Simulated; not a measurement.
## SiO2: the effect of functional

The system is SiO2.

```xyz
9
Lattice="5.0605 0.0000 0.0000 -2.5303 4.3825 0.0000 0.0000 0.0000 5.5414" Properties=species:S:1:pos:R:3 pbc="T T T"
Si    2.5303    0.0000    0.0000
Si    1.2651    2.1913    3.6942
Si   -1.2651    2.1913    1.8471
O    -0.9468    3.4683    0.9236
O     0.0000    1.8284    2.7707
O     1.5835    0.9142    4.6178
O     3.4770    0.9142    0.9236
O     2.5303    2.5541    2.7707
O     0.9468    3.4683    4.6178
```

The cell comes from a database or a generator and needn't be the stable form of this composition.

Alike in all runs:

- Program: an electronic-structure code
- Task: band structure
- Potentials or basis: all-electron LAPW, scalar-relativistic
- Basis error allowed: 0.002 eV/atom
- k mesh: 6 × 6 × 5
- Occupations: fermi-dirac, width 0.05 eV
- Spin: no spin polarisation

```csv
functional,cutoff,gap on the mesh (eV),pressure (GPa),largest force (eV/Å)
LDA,514 eV (chosen from the basis error),?,?,?
PBEsol,513 eV (chosen from the basis error),5.63,2.4,0.16
r2SCAN,513 eV (chosen from the basis error),6.30,0.1,0.03
```

What does the run with functional LDA give?

gap on the mesh 5.45 eV; pressure -1.6 GPa; largest force 0.01 eV/Å.

Wall times with 9 atoms in the input: LDA band structure, 30 s; PBEsol band structure, 30 s; r2SCAN band structure, 32 s. They ran on 8 threads of Intel Xeon Platinum 8375C (Ice Lake). This isn't a like-for-like benchmark. The hosts were shared, so the times are rough. The program was a development build.
